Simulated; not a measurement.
# Beta-gallia alloy of Ga2O3 and Al2O3 (8 of 8 Ga sites exchanged), 20 atoms with displaced atoms

A calculation with the program (PAW, plane waves); the settings stand in the input.

The input as it was run:

```yaml
crystal:
  lattice:
    - [11.840415, 0.000000, -0.028051]
    - [0.000000, 2.926840, 0.000000]
    - [-1.357175, 0.000000, 5.480031]
  atoms:
    - { symbol: Al, position: [0.405726, 0.475130, 0.180653] }
    - { symbol: Al, position: [0.163151, 0.480797, 0.327334] }
    - { symbol: Al, position: [0.086034, 0.037105, 0.762232] }
    - { symbol: Al, position: [0.899330, 0.017964, 0.172164] }
    - { symbol: Al, position: [0.659524, 0.031086, 0.319094] }
    - { symbol: Al, position: [0.354856, 0.007216, 0.704830] }
    - { symbol: Al, position: [0.583855, 0.456379, 0.798594] }
    - { symbol: Al, position: [0.837646, 0.546203, 0.691541] }
    - { symbol: O, position: [0.346314, 0.523740, 0.903473] }
    - { symbol: O, position: [0.324095, 0.476420, 0.418635] }
    - { symbol: O, position: [0.008927, 0.458666, 0.762482] }
    - { symbol: O, position: [0.149016, 0.984658, 0.116333] }
    - { symbol: O, position: [0.840214, 0.069479, 0.880855] }
    - { symbol: O, position: [0.169882, 0.979869, 0.564014] }
    - { symbol: O, position: [0.826091, 0.034591, 0.425934] }
    - { symbol: O, position: [0.507039, 0.038117, 0.262063] }
    - { symbol: O, position: [0.502413, 0.017540, 0.751274] }
    - { symbol: O, position: [0.660584, 0.502412, 0.099220] }
    - { symbol: O, position: [0.675984, 0.506023, 0.560074] }
    - { symbol: O, position: [0.994768, 0.517592, 0.256867] }
kpoints:
  mp_grid: { grid: [2, 2, 2], shift: [0.5, 0.5, 0.5] }
hamiltonian:
  xc: pbesol
  dispersion: rvv10
scf:
  occupations: { method: fermi_dirac, width: 0.01 }
  max_iter: 70
output:
  forces: true
  eigenvalues: true
  stress: true
```

Command:

```sh
dft run in.yaml --threads 7 --pin off --max-ram 13300MiB --runs-dir r --events-out ev --progress --plain
```

The output:

```
Error: inconsistent input (hamiltonian.dispersion, hamiltonian.xc): `dispersion: rvv10` has no transferable b for PBE exchange — Sabatini et al. (2013) fitted b=6.3 to rPW86, and the PBE refits of Peng & Perdew (2017) are task-dependent (b=6.6 S22 / b=10.0 layered). Use `xc: {exchange: rpw86, correlation: pbe}` for the original rVV10 or `xc: r2scan` for the r²SCAN+rVV10 pairing
```

The input was rejected before any iteration.
